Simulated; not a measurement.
Runs of the program on Zn. Symmetry: Fm-3m, No. 225, cubic system. The conventional cell has a = 3.930 Å, b = 3.930 Å, c = 3.930 Å, α = 90.00°, β = 90.00°, γ = 90.00°. Zn (site symmetry m-3m) has 12 Zn at 2.78 Å as nearest neighbours. This isn't the form of Zn at room conditions, which is hcp.

```tsv
task	level	cutoff (eV)	smearing	gap on the mesh (eV)	pressure (GPa)
band structure	LDA	240	fermi-dirac 0.05 eV	-	-8.5
band structure	r2SCAN	240	fermi-dirac 0.05 eV	-	(b)
single point	RPBE	239	gaussian 0.1 eV	none	2.9
single point	LDA	240	methfessel-paxton 0.1 eV	none	(a)
single point	RPBE	239	gaussian 0.05 eV	none	2.8
band structure	PBEsol	240	fermi-dirac 0.05 eV	-	-5.2
single point	PBEsol	240	gaussian 0.1 eV	none	-5.2
```

Alike in all rows: potentials or basis all-electron LAPW, scalar-relativistic; no spin polarisation; cell as given; k mesh 12 × 12 × 12; basis error allowed 0.001 eV/atom.

Fill in the values left out.

(a) -8.6; (b) -4.6.

A gap of «none» marks a metal or a gap under the smearing width.

Cost: 7 timed runs behind this needed 3.5 to 8 s of wall time each (median 3.8 s), on one thread of Arm Neoverse V1 or Arm Neoverse V2. The hosts were shared with other jobs. The program was a development build.
